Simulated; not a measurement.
How the vibrations of Au change with volume

The calculation used DFT PBEsol, scalar-relativistic, plane waves, PAW. Plane waves to 420 eV; Γ-centred k mesh 20×20×20; Fermi-Dirac smearing of 0.15 eV. No spin polarisation. Phonons by linear response, acoustic sum rule imposed.

Equilibrium structure at this level:
```
CELL_PARAMETERS angstrom
0.00000 2.04166 2.04166
2.04166 0.00000 2.04166
2.04166 2.04166 0.00000
ATOMIC_POSITIONS crystal
Au 0.00000 0.00000 0.00000
```

In a metal, frequencies depend on the k mesh and the smearing, soft modes most. Spin–orbit coupling is left out, which can shift energies with elements as heavy as these.

Cells at 0.98 and 1.02 times the equilibrium volume were relaxed in shape and atoms as far as symmetry leaves them free; γ = −d ln ν / d ln V, modes matched by rank. Linear response on a 2×2×2 q mesh; q in fractions of the reciprocal vectors.

(1) Give the frequencies (cm⁻¹) at the three volumes and the mode Grüneisen parameters.

(2) What pressures hold the two strained cells, and what bulk modulus follows?

## Answers

(1)
```json
{"q": "0.00 0.00 -0.50", "0.98 V": "62", "V": "59", "1.02 V": "56", "γ": "2.71", "degeneracy": "2"}
{"q": "0.00 0.00 -0.50", "0.98 V": "162", "V": "153", "1.02 V": "144", "γ": "2.97", "degeneracy": "1"}
{"q": "0.00 -0.50 -0.50", "0.98 V": "92", "V": "86", "1.02 V": "81", "γ": "3.24", "degeneracy": "2"}
{"q": "0.00 -0.50 -0.50", "0.98 V": "158", "V": "149", "1.02 V": "140", "γ": "2.96", "degeneracy": "1"}
```

(2) 3.74 GPa at 0.98 V and -3.26 GPa at 1.02 V, so B = −dP/d ln V ≈ 175 GPa.

Cost: 6 runs of about 2.8 core-minutes in all, on Intel Xeon 6975P-C (Granite Rapids) (shared hosts).